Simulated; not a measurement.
W:

```
W
1.0
    -1.58234    1.58234    1.58234
     1.58234   -1.58234    1.58234
     1.58234    1.58234   -1.58234
W
1
Direct
  0.00000 0.00000 0.00000
```

Program: an electronic-structure code. Alike in all runs: task band structure; potentials or basis all-electron LAPW, scalar-relativistic; no spin polarisation; cell as given; k mesh 12 × 12 × 12; cutoff (eV) 286; smearing fermi-dirac 0.05 eV; basis error allowed 0.001 eV/atom.

Task: Order these runs on this cell by their pressure, lowest first.
A. level LDA
B. level PBEsol
C. level PBE
D. level r2SCAN

Result: A (-8.9 GPa), B (-2.9 GPa), D (1.6 GPa), C (5.9 GPa).

Time and hardware: 4 timed runs behind this needed 14 to 17 s of wall time each, on one thread of AMD EPYC 7R43 (Zen 3). The hosts were shared, so the times are rough. The program was a development build.
